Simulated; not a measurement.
Na2Te (Fm-3m): gap, valleys and masses

```
CELL_PARAMETERS angstrom
0.00000 3.62269 3.62269
3.62269 0.00000 3.62269
3.62269 3.62269 0.00000
ATOMIC_POSITIONS crystal
Na 0.25000 0.25000 0.25000
Na 0.75000 0.75000 0.75000
Te 0.00000 0.00000 0.00000
```

Conventional cell: a = 7.245 Å, b = 7.245 Å, c = 7.245 Å, α = 90.00°, β = 90.00°, γ = 90.00°. Na (atom 1) is surrounded by 4 Te at 3.14 Å. Te (atom 3) has 8 Na at 3.14 Å as nearest neighbours.

Level of theory, where no other is named: PBEsol, all-electron LAPW, scalar-relativistic. k mesh 6×6×6, fixed occupations, basis error target 1 meV/atom. The cell was relaxed by PAW under this functional.

Extrema are searched on a 8×8×8 mesh and refined by Newton steps; masses come from band slopes 0.005 Å⁻¹ away, 1/m* = (1/ħ²) d²E/dk², negative for holes (the finite step makes the lightest masses up to about 3 % heavy). k is in units of the reciprocal vectors.

(1) Where are the band edges, and is the gap direct?

(2) What are the electron masses at the edge?

(3) Several bands lie at or near the hole edge, or its surface isn't an ellipsoid. What are the masses by direction?

(4) Along the Cartesian direction 100 the conduction slope is 0.184 eV·Å one step out. What is it four steps out, and what does that say?

(5) What electronic dielectric constant and refractive index follow from the same bands (independent particles)?

(6) What gap does PAW give in the same cell?

(7) Cells strained by ±0.5 % (all lengths, zz alone, equal engineering shears γ in yz, zx, xy; ions relaxed) give deformation potentials. How do the edge levels move, in eV per unit strain against the centre of the top valence set?

Results:

(1) The valence maximum lies at Gamma (0.000, 0.000, 0.000) and the conduction minimum at Gamma (0.000, 0.000, 0.000), so the Kohn-Sham gap of 2.020 eV is direct.

(2) The principal masses are 0.207, 0.207, 0.207 mₑ. One valley has a density-of-states mass (m₁m₂m₃)^(1/3) = 0.207; the direction-averaged conductivity mass 3/Σ(1/mᵢ) is 0.207 mₑ.

(3) 

```json
{"direction": "100", "branch from the edge": "1", "its level at the point (eV from the edge)": "0.000", "m*/mₑ": "-1.55"}
{"direction": "100", "branch from the edge": "2", "its level at the point (eV from the edge)": "0.000", "m*/mₑ": "-1.55"}
{"direction": "100", "branch from the edge": "3", "its level at the point (eV from the edge)": "0.000", "m*/mₑ": "-0.278"}
{"direction": "110", "branch from the edge": "1", "its level at the point (eV from the edge)": "0.000", "m*/mₑ": "-17.3"}
{"direction": "110", "branch from the edge": "2", "its level at the point (eV from the edge)": "0.000", "m*/mₑ": "-1.55"}
{"direction": "110", "branch from the edge": "3", "its level at the point (eV from the edge)": "0.000", "m*/mₑ": "-0.239"}
{"direction": "111", "branch from the edge": "1", "its level at the point (eV from the edge)": "0.000", "m*/mₑ": "-3.95"}
{"direction": "111", "branch from the edge": "2", "its level at the point (eV from the edge)": "0.000", "m*/mₑ": "-3.95"}
{"direction": "111", "branch from the edge": "3", "its level at the point (eV from the edge)": "0.000", "m*/mₑ": "-0.229"}
{"direction": "11-2", "branch from the edge": "1", "its level at the point (eV from the edge)": "0.000", "m*/mₑ": "-4.28"}
{"direction": "11-2", "branch from the edge": "2", "its level at the point (eV from the edge)": "0.000", "m*/mₑ": "-2.23"}
{"direction": "11-2", "branch from the edge": "3", "its level at the point (eV from the edge)": "0.000", "m*/mₑ": "-0.238"}
```

(4) 0.7316 eV·Å, 3.977 times the first; a parabola would give 4, so the band is nearly parabolic here.

(5) ε∞ = (4.95, 4.95, 4.95), so n ≈ √ε∞ = 2.22 (mean over directions) well under the gap and the normal reflectivity is ((n − 1)/(n + 1))² = 0.144. With the conductivity mass, a hydrogenic donor screened by ε∞ alone would bind by 13.6 eV × m*/ε∞² = 120 meV; static screening by the ions makes it shallower. Local fields, left out here, lower ε∞ by several per cent.

(6) 2.020 eV, 0 meV from the LAPW value.

(7) 

```csv
point,k,side,bands,level (eV),d/dlnV,d/dε_zz,d/dγ,split/ε_zz,split/γ
Gamma,0.00 0.00 0.00,valence,3,0.000,0.00,0.00,0.00*,1.97,4.67
Gamma,0.00 0.00 0.00,conduction,1,2.020,-2.56,-2.56,0.00*,–,–
X,-0.50 0.00 -0.50,valence,2,-0.615,0.71,-0.29,0.00*,0.11,4.84
X,-0.50 0.00 -0.50,conduction,1,2.937,0.34,-0.01,0.00*,–,–
X,-0.50 -0.50 0.00,valence,2,-0.615,0.71,2.71,0.00*,0.00,4.84
X,-0.50 -0.50 0.00,conduction,1,2.937,0.34,1.04,0.00*,–,–
L,-0.50 0.00 0.00,valence,2,-0.199,0.19,0.19,-0.92,3.25,2.36
L,-0.50 0.00 0.00,conduction,1,3.480,-2.67,-2.67,-1.03,–,–
L,-0.50 -0.50 -0.50,valence,2,-0.199,0.19,0.19,2.77,3.25,0.00
L,-0.50 -0.50 -0.50,conduction,1,3.480,-2.67,-2.67,3.08,–,–
```

For the triplet at Γ the single level moves against the pair by 3bε_zz and by 3√3 d (γ/2), so b = -0.66 eV and d = -1.80 eV.

Sets with another level within 0.15 eV are left out, since it mixes in under strain; the reference set stays in any case. Entries marked * vanish by symmetry to first order; what they show is the residue of the finite step. These cells use a basis error target of 0.5 meV/atom.

Keep in mind: no spin-orbit coupling on heavy atoms; semilocal gaps are low, and what follows the gap (onsets, screening, light masses) shifts with it; without spin-orbit coupling, bands that meet at the valence top are not the light and heavy holes of experiment; the frozen-core PAW files of the compared runs were fitted under PBE, their cores solved anew for this functional.

Cost: 10 timed runs behind this (inputs of 3 atoms) took 1.5 to 12 s of wall time each (median 3.3 s), on 2 threads of Intel Xeon 6975P-C (Granite Rapids). For example: PBEsol band structure, 12 s. Launch command: `dft run input.yaml --threads 2 --pin off --max-ram 6144MiB --backend cpu --events-out ev --progress --plain --runs-dir out`. The hosts were shared, and the program was a development build.
